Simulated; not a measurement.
Ba2NF: input, output and frames of a trajectory

Theory: DFT PBEsol, scalar-relativistic, plane waves, PAW. Settings: plane waves to 420 eV, k-mesh 2×2×2 (shifted by 0.5, 0.5, 0.5 steps), Fermi–Dirac smearing 0.02 eV. The mesh is coarse. No spin polarisation.

16 atoms, starting at 1.00 times the perfect crystal's volume (space group I4_1/amd, the cell as given, not relaxed at this level); Nosé–Hoover thermostat at 200 K, fixed cell; 43 steps of 4 fs. The run is short and not equilibrated. The time step is on the long side.

The calculation finished and met its thresholds.

Command:
```bash
dft run input.yaml --threads 4 --pin off --max-ram 5120MiB --backend cpu --events-out ev --progress --plain --runs-dir out
```

Input:
```yaml
crystal:
  lattice:
    - [2.870412, 2.870412, -5.822212]
    - [2.870412, 2.870412, 5.822212]
    - [5.740824, -5.740824, 0.0]
  atoms:
    - { symbol: Ba, position: [0.230922, 0.769078, 0.0] }
    - { symbol: Ba, position: [0.730922, 0.269078, 0.5] }
    - { symbol: Ba, position: [0.769078, 0.230922, 0.0] }
    - { symbol: Ba, position: [0.269078, 0.730922, 0.5] }
    - { symbol: Ba, position: [0.769078, 0.730922, 0.75] }
    - { symbol: Ba, position: [0.269078, 0.230922, 0.25] }
    - { symbol: Ba, position: [0.230922, 0.269078, 0.75] }
    - { symbol: Ba, position: [0.730922, 0.769078, 0.25] }
    - { symbol: "N", position: [0.0, 0.0, 0.0] }
    - { symbol: "N", position: [0.5, 0.5, 0.5] }
    - { symbol: "N", position: [0.0, 0.5, 0.75] }
    - { symbol: "N", position: [0.5, 0.0, 0.25] }
    - { symbol: F, position: [0.5, 0.5, 0.0] }
    - { symbol: F, position: [0.0, 0.0, 0.5] }
    - { symbol: F, position: [0.0, 0.5, 0.25] }
    - { symbol: F, position: [0.5, 0.0, 0.75] }
basis:
  ecutwfc: 420
kpoints:
  mp_grid: { grid: [2, 2, 2], shift: [0.5, 0.5, 0.5] }
hamiltonian:
  xc: pbesol
scf:
  occupations: { method: fermi_dirac, width: 0.02 }
  lower_state_search: "off"
  convergence: { dr2_threshold: 1.0e-07 }
output:
  forces: true
  stress: true
md:
  timestep: 4.0
  n_steps: 43
  ensemble: nvt_nose_hoover
  temperature: 200.0
  initial_velocities: maxwell_boltzmann
  seed: 82381
```

Output (its end):
```
...
SCF converged after 6 iterations
Free energy (F): -51633.043539 eV
Harris-Foulkes:  -51633.043539 eV  (|F-HF|=4.78e-8)
Internal energy: -51633.043539 eV  (E = F + TS)
E sigma→0 (E₀):  -51633.043539 eV
Fermi energy:    9.268487 eV
--- Per-component energies (eV) ---
  E_band       = -354.945592
  E_kinetic    = 2690.537364
  E_local      = -5439.944796  (includes V_loc(G=0)·N_el)
  E_nonlocal   = 947.291509
  E_hartree    = 1940.348868
  E_xc         = -1893.895945
  E_vxc        = -1802.958306  (∫ρ·V_xc dr)
  E_paw        = -42384.572446  (= ΣΔE_a)
  E_vpaw       = -630.568252  (= ΣTr[D̂ρ^β])
  E_aug_tail   = 0.008413  (compensation charges beyond the density's cutoff)
  E_ewald      = -7494.310137
  E_core_change = 1.493631  (= ΣΔE_core)
  E_smearing   = -0.000000  (= −TS)
  E_closure    = -0.000000  (closes the sum)
  Σ components = -51633.043539   (vs F -51633.043539, Δ=0.00e0)
--- Forces (eV/Å), atoms counted from 1 ---
  atom   1  Ba     0.26071207    -0.27107178    -0.12790989
  atom   2  Ba     0.54828222    -0.12357107     0.11409585
  atom   3  Ba    -0.22976398     0.15693542     0.25771321
  atom   4  Ba    -0.07013615     0.28040547     0.23873855
  atom   5  Ba    -0.34871434     0.00759841     0.12337196
  atom   6  Ba     0.62532725     0.16040240    -0.05385932
  atom   7  Ba     0.28485701     0.40430354    -0.32074445
  atom   8  Ba    -0.32618114    -0.45965866    -0.33664170
  atom   9  N     -0.51855185     0.11470326     0.03874763
  atom  10  N      0.26795939    -0.15205000     0.01676943
  atom  11  N      0.13982560    -0.02395212     0.13020629
  atom  12  N     -0.07990320     0.22387942    -0.07528954
  atom  13  F      0.05161240    -0.12667500     0.05949828
  atom  14  F     -0.15545609    -0.04008374     0.01242506
  atom  15  F     -0.37382895    -0.30449279     0.00016341
  atom  16  F     -0.07611152     0.15327267    -0.07731485
  max |Σ_I F_I| component: 7.13e-5 eV/Å
--- Stress (GPa, compression-positive) ---
       -0.895053       0.067206      -0.095043
        0.067206      -2.194443       0.076757
       -0.095043       0.076757      -1.321089
  P = ⅓ Tr σ = -1.4702 GPa (-14.702 kbar)
--- MD trajectory: 43 steps, t = 0.0 → 172.0 fs ---
  final state: T = 134.8 K   F+E_penalty+E_count = -51633.04353906 eV   E_kin = 0.261421 eV
  conserved energy: peak-to-peak 1.325e-3 eV (8.280e-5 eV/atom) over 172.0 fs
```

Frames along the run (Å, eV/Å; dE is the potential energy from the first frame):

```xyz
16
Lattice="2.870 2.870 -5.822 2.870 2.870 5.822 5.741 -5.741 0.000" Properties=species:S:1:pos:R:3:forces:R:3 pbc="T T T" time_fs=0.00 dE_eV=0.0000 T_K=200
Ba    2.870    2.870    3.133    0.000    0.000    0.177
Ba    5.741    0.000   -2.689    0.000    0.000    0.177
Ba    2.870    2.870   -3.133    0.000    0.000   -0.177
Ba    5.741    0.000    2.689    0.000    0.000   -0.177
Ba    8.611    0.000   -0.222    0.000    0.000   -0.177
Ba    2.870    0.000   -0.222    0.000    0.000   -0.177
Ba    5.741   -2.870    0.222    0.000    0.000    0.177
Ba    5.741    2.870    0.222    0.000    0.000    0.177
N     0.000    0.000    0.000    0.000    0.000    0.000
N     5.741    0.000    0.000    0.000    0.000    0.000
N     5.741   -2.870    2.911    0.000    0.000    0.000
N     2.870    0.000   -2.911    0.000    0.000    0.000
F     2.870    2.870    0.000    0.000    0.000    0.000
F     2.870   -2.870    0.000    0.000    0.000    0.000
F     2.870    0.000    2.911    0.000    0.000    0.000
F     5.741   -2.870   -2.911    0.000    0.000    0.000
16
Lattice="2.870 2.870 -5.822 2.870 2.870 5.822 5.741 -5.741 0.000" Properties=species:S:1:pos:R:3:forces:R:3 pbc="T T T" time_fs=12.00 dE_eV=0.0491 T_K=175
Ba    2.880    2.877    3.131   -0.176    0.038    0.179
Ba    5.741   -0.016   -2.682   -0.022    0.057    0.118
Ba    2.867    2.895   -3.110   -0.004   -0.044   -0.258
Ba    5.750    0.011    2.674    0.047   -0.181   -0.163
Ba    8.597   -0.023   -0.235    0.125    0.050   -0.047
Ba    2.872    0.008   -0.215   -0.076    0.015   -0.226
Ba    5.729   -2.882    0.214    0.001   -0.068    0.221
Ba    5.748    2.871    0.226    0.013    0.104    0.189
N    -0.038    0.061   -0.035    0.259   -0.134    0.015
N     5.805   -0.054    0.011   -0.242    0.131    0.060
N     5.794   -2.899    2.954   -0.047    0.141   -0.190
N     2.910    0.087   -2.934    0.008   -0.201    0.088
F     2.877    2.838   -0.002    0.033   -0.045   -0.018
F     2.864   -2.902    0.007   -0.025    0.108   -0.008
F     2.815   -0.034    2.899    0.131    0.055   -0.015
F     5.729   -2.826   -2.925   -0.024   -0.026    0.053
16
Lattice="2.870 2.870 -5.822 2.870 2.870 5.822 5.741 -5.741 0.000" Properties=species:S:1:pos:R:3:forces:R:3 pbc="T T T" time_fs=28.00 dE_eV=0.1652 T_K=116
Ba    2.890    2.886    3.131   -0.306    0.043    0.155
Ba    5.740   -0.036   -2.672   -0.111    0.191    0.042
Ba    2.862    2.926   -3.084    0.031   -0.151   -0.349
Ba    5.762    0.022    2.652    0.061   -0.345   -0.111
Ba    8.581   -0.052   -0.253    0.278    0.132    0.083
Ba    2.873    0.020   -0.208   -0.158    0.011   -0.239
Ba    5.713   -2.898    0.207   -0.019   -0.094    0.262
Ba    5.757    2.874    0.235    0.043    0.188    0.206
N    -0.048    0.121   -0.078    0.403   -0.270    0.071
N     5.851   -0.105    0.035   -0.376    0.251    0.049
N     5.858   -2.914    2.980   -0.093    0.222   -0.302
N     2.964    0.169   -2.952   -0.005   -0.360    0.110
F     2.889    2.791   -0.007    0.060   -0.021   -0.043
F     2.852   -2.932    0.015   -0.041    0.162   -0.001
F     2.757   -0.073    2.881    0.251    0.119   -0.017
F     5.710   -2.771   -2.938   -0.018   -0.077    0.084
16
Lattice="2.870 2.870 -5.822 2.870 2.870 5.822 5.741 -5.741 0.000" Properties=species:S:1:pos:R:3:forces:R:3 pbc="T T T" time_fs=40.00 dE_eV=0.1987 T_K=101
Ba    2.894    2.893    3.133   -0.303    0.012    0.105
Ba    5.738   -0.049   -2.663   -0.223    0.333   -0.005
Ba    2.858    2.949   -3.068    0.107   -0.288   -0.411
Ba    5.772    0.027    2.633    0.004   -0.381   -0.017
Ba    8.572   -0.073   -0.265    0.308    0.209    0.083
Ba    2.872    0.028   -0.206   -0.175   -0.039   -0.204
Ba    5.701   -2.911    0.205   -0.044   -0.053    0.285
Ba    5.765    2.878    0.244    0.081    0.204    0.206
N    -0.010    0.136   -0.102    0.303   -0.302    0.145
N     5.845   -0.116    0.059   -0.250    0.254   -0.053
N     5.896   -2.900    2.966   -0.111    0.167   -0.207
N     3.004    0.192   -2.953   -0.036   -0.341    0.055
F     2.903    2.753   -0.014    0.055    0.081   -0.062
F     2.840   -2.942    0.021   -0.025    0.120    0.014
F     2.734   -0.092    2.867    0.275    0.159   -0.001
F     5.695   -2.736   -2.940    0.032   -0.135    0.069
16
Lattice="2.870 2.870 -5.822 2.870 2.870 5.822 5.741 -5.741 0.000" Properties=species:S:1:pos:R:3:forces:R:3 pbc="T T T" time_fs=52.00 dE_eV=0.2055 T_K=101
Ba    2.895    2.901    3.136   -0.232   -0.041    0.051
Ba    5.734   -0.059   -2.655   -0.341    0.477   -0.038
Ba    2.856    2.968   -3.055    0.213   -0.447   -0.470
Ba    5.782    0.028    2.615   -0.098   -0.348    0.115
Ba    8.566   -0.091   -0.277    0.241    0.290    0.028
Ba    2.869    0.037   -0.206   -0.136   -0.126   -0.140
Ba    5.688   -2.925    0.205   -0.069    0.018    0.296
Ba    5.774    2.885    0.255    0.125    0.189    0.178
N     0.057    0.122   -0.113    0.074   -0.242    0.211
N     5.814   -0.102    0.077    0.009    0.172   -0.194
N     5.923   -2.871    2.933   -0.104    0.032   -0.027
N     3.042    0.182   -2.949   -0.082   -0.222   -0.019
F     2.921    2.721   -0.025    0.026    0.228   -0.076
F     2.826   -2.943    0.028    0.022    0.033    0.029
F     2.730   -0.100    2.852    0.243    0.192    0.021
F     5.682   -2.710   -2.938    0.109   -0.205    0.036
16
Lattice="2.870 2.870 -5.822 2.870 2.870 5.822 5.741 -5.741 0.000" Properties=species:S:1:pos:R:3:forces:R:3 pbc="T T T" time_fs=68.00 dE_eV=0.2311 T_K=95
Ba    2.893    2.910    3.141   -0.103   -0.121    0.032
Ba    5.722   -0.065   -2.644   -0.421    0.591   -0.073
Ba    2.856    2.988   -3.047    0.334   -0.606   -0.536
Ba    5.794    0.023    2.591   -0.232   -0.241    0.241
Ba    8.560   -0.112   -0.293    0.075    0.373   -0.025
Ba    2.863    0.046   -0.208   -0.010   -0.227   -0.049
Ba    5.669   -2.944    0.211   -0.098    0.110    0.288
Ba    5.788    2.896    0.272    0.160    0.141    0.083
N     0.156    0.068   -0.095   -0.269   -0.041    0.210
N     5.778   -0.059    0.071    0.330   -0.020   -0.270
N     5.945   -2.829    2.885   -0.042   -0.160    0.151
N     3.078    0.136   -2.946   -0.158   -0.044   -0.049
F     2.949    2.705   -0.050   -0.040    0.377   -0.075
F     2.810   -2.941    0.041    0.118   -0.070    0.032
F     2.752   -0.089    2.834    0.163    0.213    0.038
F     5.677   -2.699   -2.930    0.193   -0.277    0.003
16
Lattice="2.870 2.870 -5.822 2.870 2.870 5.822 5.741 -5.741 0.000" Properties=species:S:1:pos:R:3:forces:R:3 pbc="T T T" time_fs=80.00 dE_eV=0.2226 T_K=107
Ba    2.890    2.917    3.145   -0.022   -0.169    0.058
Ba    5.709   -0.062   -2.636   -0.380    0.572   -0.117
Ba    2.860    2.996   -3.046    0.354   -0.638   -0.557
Ba    5.801    0.017    2.576   -0.285   -0.154    0.230
Ba    8.558   -0.124   -0.306   -0.032    0.396   -0.012
Ba    2.858    0.051   -0.210    0.075   -0.228   -0.007
Ba    5.654   -2.958    0.218   -0.104    0.158    0.267
Ba    5.801    2.907    0.287    0.148    0.093   -0.023
N     0.205    0.019   -0.056   -0.400    0.134    0.136
N     5.785   -0.025    0.036    0.413   -0.159   -0.149
N     5.957   -2.812    2.863    0.019   -0.230    0.162
N     3.089    0.093   -2.949   -0.203    0.023    0.022
F     2.967    2.724   -0.076   -0.086    0.367   -0.057
F     2.807   -2.945    0.054    0.186   -0.088    0.017
F     2.784   -0.061    2.823    0.113    0.202    0.029
F     5.689   -2.714   -2.924    0.201   -0.279    0.001
16
Lattice="2.870 2.870 -5.822 2.870 2.870 5.822 5.741 -5.741 0.000" Properties=species:S:1:pos:R:3:forces:R:3 pbc="T T T" time_fs=92.00 dE_eV=0.1607 T_K=149
Ba    2.886    2.921    3.150    0.029   -0.189    0.082
Ba    5.691   -0.054   -2.629   -0.260    0.466   -0.184
Ba    2.868    2.997   -3.051    0.294   -0.581   -0.528
Ba    5.805    0.009    2.562   -0.282   -0.090    0.158
Ba    8.554   -0.132   -0.319   -0.063    0.379    0.051
Ba    2.854    0.053   -0.213    0.067   -0.163    0.004
Ba    5.636   -2.970    0.229   -0.081    0.187    0.230
Ba    5.815    2.919    0.303    0.101    0.040   -0.126
N     0.218   -0.018   -0.002   -0.317    0.254    0.028
N     5.833   -0.007   -0.015    0.313   -0.237    0.074
N     5.971   -2.817    2.856    0.048   -0.207    0.078
N     3.080    0.049   -2.949   -0.202    0.018    0.135
F     2.980    2.771   -0.107   -0.101    0.234   -0.022
F     2.818   -2.955    0.069    0.216   -0.047    0.000
F     2.826   -0.018    2.814    0.085    0.155    0.004
F     5.717   -2.750   -2.917    0.154   -0.218    0.017
16
Lattice="2.870 2.870 -5.822 2.870 2.870 5.822 5.741 -5.741 0.000" Properties=species:S:1:pos:R:3:forces:R:3 pbc="T T T" time_fs=104.00 dE_eV=0.0930 T_K=198
Ba    2.883    2.924    3.156    0.056   -0.176    0.080
Ba    5.669   -0.040   -2.624   -0.102    0.307   -0.225
Ba    2.880    2.993   -3.062    0.167   -0.448   -0.424
Ba    5.807    0.000    2.549   -0.235   -0.061    0.089
Ba    8.551   -0.137   -0.333    0.028    0.336    0.144
Ba    2.850    0.054   -0.216   -0.042   -0.067   -0.006
Ba    5.617   -2.981    0.243   -0.015    0.205    0.167
Ba    5.832    2.932    0.317    0.027   -0.003   -0.180
N     0.200   -0.033    0.057   -0.057    0.254   -0.091
N     5.913   -0.010   -0.061    0.042   -0.214    0.259
N     5.990   -2.843    2.856    0.011   -0.117   -0.046
N     3.051    0.006   -2.937   -0.123   -0.027    0.189
F     2.986    2.836   -0.141   -0.064    0.021    0.029
F     2.845   -2.969    0.084    0.173    0.034   -0.001
F     2.876    0.038    2.804    0.066    0.064   -0.019
F     5.757   -2.803   -2.909    0.068   -0.109    0.034
16
Lattice="2.870 2.870 -5.822 2.870 2.870 5.822 5.741 -5.741 0.000" Properties=species:S:1:pos:R:3:forces:R:3 pbc="T T T" time_fs=120.00 dE_eV=0.1164 T_K=206
Ba    2.879    2.925    3.165    0.085   -0.126    0.042
Ba    5.638   -0.016   -2.620    0.097    0.089   -0.117
Ba    2.898    2.981   -3.083   -0.021   -0.212   -0.171
Ba    5.805   -0.015    2.532   -0.155   -0.054    0.054
Ba    8.546   -0.139   -0.349    0.321    0.278    0.231
Ba    2.844    0.055   -0.219   -0.195    0.051   -0.012
Ba    5.591   -2.993    0.264    0.146    0.234    0.027
Ba    5.855    2.951    0.335   -0.095   -0.033   -0.149
N     0.172   -0.017    0.123    0.290    0.048   -0.245
N     6.024   -0.045   -0.085   -0.462   -0.031    0.254
N     6.015   -2.896    2.848   -0.121    0.008   -0.117
N     2.994   -0.060   -2.892    0.107   -0.065    0.048
F     2.988    2.927   -0.184    0.054   -0.265    0.105
F     2.901   -2.984    0.106   -0.021    0.133    0.038
F     2.954    0.122    2.789    0.020   -0.116   -0.017
F     5.819   -2.889   -2.894   -0.049    0.060    0.029
16
Lattice="2.870 2.870 -5.822 2.870 2.870 5.822 5.741 -5.741 0.000" Properties=species:S:1:pos:R:3:forces:R:3 pbc="T T T" time_fs=132.00 dE_eV=0.2077 T_K=169
Ba    2.878    2.925    3.173    0.120   -0.100    0.003
Ba    5.614    0.003   -2.618    0.212   -0.042    0.043
Ba    2.912    2.968   -3.102   -0.119   -0.050    0.033
Ba    5.802   -0.026    2.520   -0.121   -0.034    0.092
Ba    8.546   -0.136   -0.359    0.433    0.249    0.221
Ba    2.837    0.056   -0.222   -0.200    0.112    0.015
Ba    5.572   -2.999    0.281    0.293    0.278   -0.120
Ba    5.872    2.964    0.347   -0.183   -0.064   -0.102
N     0.179    0.004    0.147    0.357   -0.160   -0.314
N     6.063   -0.078   -0.075   -0.649    0.125    0.086
N     6.023   -2.938    2.830   -0.196    0.039   -0.005
N     2.960   -0.118   -2.850    0.284   -0.022   -0.172
F     2.994    2.977   -0.210    0.148   -0.386    0.143
F     2.944   -2.985    0.126   -0.226    0.148    0.078
F     3.015    0.179    2.776   -0.054   -0.252    0.007
F     5.865   -2.952   -2.880   -0.099    0.160   -0.006
16
Lattice="2.870 2.870 -5.822 2.870 2.870 5.822 5.741 -5.741 0.000" Properties=species:S:1:pos:R:3:forces:R:3 pbc="T T T" time_fs=144.00 dE_eV=0.2695 T_K=144
Ba    2.877    2.923    3.182    0.174   -0.115   -0.035
Ba    5.592    0.023   -2.616    0.287   -0.123    0.167
Ba    2.925    2.955   -3.121   -0.174    0.069    0.167
Ba    5.798   -0.039    2.509   -0.116    0.026    0.174
Ba    8.550   -0.131   -0.367    0.252    0.203    0.172
Ba    2.827    0.058   -0.225   -0.059    0.147    0.050
Ba    5.556   -3.003    0.298    0.402    0.332   -0.273
Ba    5.887    2.978    0.358   -0.245   -0.138   -0.090
N     0.220    0.009    0.141    0.196   -0.277   -0.289
N     6.040   -0.101   -0.055   -0.447    0.190   -0.101
N     6.012   -2.977    2.811   -0.174    0.008    0.201
N     2.953   -0.179   -2.825    0.355    0.082   -0.362
F     3.010    3.001   -0.225    0.198   -0.378    0.146
F     2.971   -2.975    0.153   -0.385    0.104    0.100
F     3.075    0.219    2.763   -0.160   -0.343    0.029
F     5.904   -3.004   -2.865   -0.107    0.213   -0.056
16
Lattice="2.870 2.870 -5.822 2.870 2.870 5.822 5.741 -5.741 0.000" Properties=species:S:1:pos:R:3:forces:R:3 pbc="T T T" time_fs=160.00 dE_eV=0.2865 T_K=142
Ba    2.879    2.919    3.192    0.248   -0.202   -0.083
Ba    5.567    0.048   -2.611    0.392   -0.150    0.191
Ba    2.940    2.938   -3.145   -0.210    0.150    0.233
Ba    5.790   -0.055    2.496   -0.106    0.164    0.258
Ba    8.559   -0.121   -0.375   -0.163    0.097    0.116
Ba    2.815    0.063   -0.228    0.341    0.162    0.018
Ba    5.540   -3.003    0.315    0.395    0.382   -0.371
Ba    5.905    2.994    0.372   -0.290   -0.310   -0.172
N     0.300   -0.024    0.091   -0.259   -0.151   -0.112
N     5.948   -0.104   -0.045    0.057    0.060   -0.156
N     5.972   -3.031    2.819   -0.006   -0.044    0.312
N     2.996   -0.247   -2.845    0.197    0.220   -0.348
F     3.055    2.992   -0.230    0.156   -0.233    0.105
F     2.965   -2.951    0.199   -0.358    0.008    0.073
F     3.136    0.233    2.748   -0.310   -0.357    0.028
F     5.946   -3.052   -2.853   -0.085    0.204   -0.092
16
Lattice="2.870 2.870 -5.822 2.870 2.870 5.822 5.741 -5.741 0.000" Properties=species:S:1:pos:R:3:forces:R:3 pbc="T T T" time_fs=172.00 dE_eV=0.3114 T_K=135
Ba    2.883    2.914    3.199    0.261   -0.271   -0.128
Ba    5.552    0.066   -2.604    0.548   -0.124    0.114
Ba    2.949    2.926   -3.160   -0.230    0.157    0.258
Ba    5.783   -0.065    2.489   -0.070    0.280    0.239
Ba    8.565   -0.113   -0.379   -0.349    0.008    0.123
Ba    2.808    0.069   -0.231    0.625    0.160   -0.054
Ba    5.532   -2.999    0.325    0.285    0.404   -0.321
Ba    5.915    3.003    0.380   -0.326   -0.460   -0.337
N     0.336   -0.067    0.037   -0.519    0.115    0.039
N     5.878   -0.098   -0.053    0.268   -0.152    0.017
N     5.939   -3.076    2.859    0.140   -0.024    0.130
N     3.053   -0.276   -2.901   -0.080    0.224   -0.075
F     3.103    2.963   -0.224    0.052   -0.127    0.059
F     2.930   -2.931    0.242   -0.155   -0.040    0.012
F     3.157    0.214    2.740   -0.374   -0.304    0.000
F     5.971   -3.071   -2.850   -0.076    0.153   -0.077
```

Wall time of the runs with 16 atoms in the input: PBEsol single point, 2.1 s; PBEsol dynamics run, 50 s. They ran on 4 threads (processor not recorded). Each time covers all that its run computed. The program was a development build.
